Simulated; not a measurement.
The calculation used an electronic-structure code, DFT PBE, scalar-relativistic, plane waves, PAW. All cells share a 420 eV cutoff and Γ-centred k meshes spaced at most about 0.3 Å⁻¹ (about 0.25 or finer for metals, 2π included). No spin polarisation.

All energies are static (0 K, no zero-point motion).

Two relaxed structures of GePt:

A.

```yaml
crystal:
  lattice:
    - [1.52563, 0.88082, 4.02818]
    - [-1.52563, 0.88082, 4.02818]
    - [0.00000, -1.76165, 4.02818]
  atoms:
    - { symbol: Ge, position: [0.00000, 0.00000, 0.00000] }
    - { symbol: Pt, position: [0.50000, 0.50000, 0.50000] }
```

B.

```yaml
crystal:
  lattice:
    - [5.12294, 0.00000, 0.00000]
    - [0.00000, 5.12294, 0.00000]
    - [0.00000, 0.00000, 5.12294]
  atoms:
    - { symbol: Ge, position: [0.81516, 0.81516, 0.81516] }
    - { symbol: Ge, position: [0.68484, 0.18484, 0.31516] }
    - { symbol: Ge, position: [0.18484, 0.31516, 0.68484] }
    - { symbol: Ge, position: [0.31516, 0.68484, 0.18484] }
    - { symbol: Pt, position: [0.19384, 0.19384, 0.19384] }
    - { symbol: Pt, position: [0.30616, 0.80616, 0.69384] }
    - { symbol: Pt, position: [0.80616, 0.69384, 0.30616] }
    - { symbol: Pt, position: [0.69384, 0.30616, 0.80616] }
```

Question: Which is lower in energy, and by how much?

Answer: B is lower, by 124 meV/atom. A has the CuPt (L1_1) type, space group R-3m (No. 166), 16.2 Å³/atom and no gap on its mesh; B has space group P2_13 (No. 198), 16.8 Å³/atom and no gap. Counting Ge atoms around Pt (those within 1.25 times the shortest such distance or 1.15 times the sum of covalent radii), A and B both have Pt 6. The lower one is the more open, so pressure narrows the difference. Both come from invented guesses. The lowest form computed isn't among them: it has the MnP type, space group Pnma (No. 62), 16.9 Å³/atom, is reached from a cell as deposited in COD and lies 168 meV/atom below the best shown.

Spin–orbit coupling, which can matter for Pt, is left out. Cells relaxed within their symmetry can be saddle points. Some structure types and database cells were kept out of the candidates from the start, so a known form may be missing.
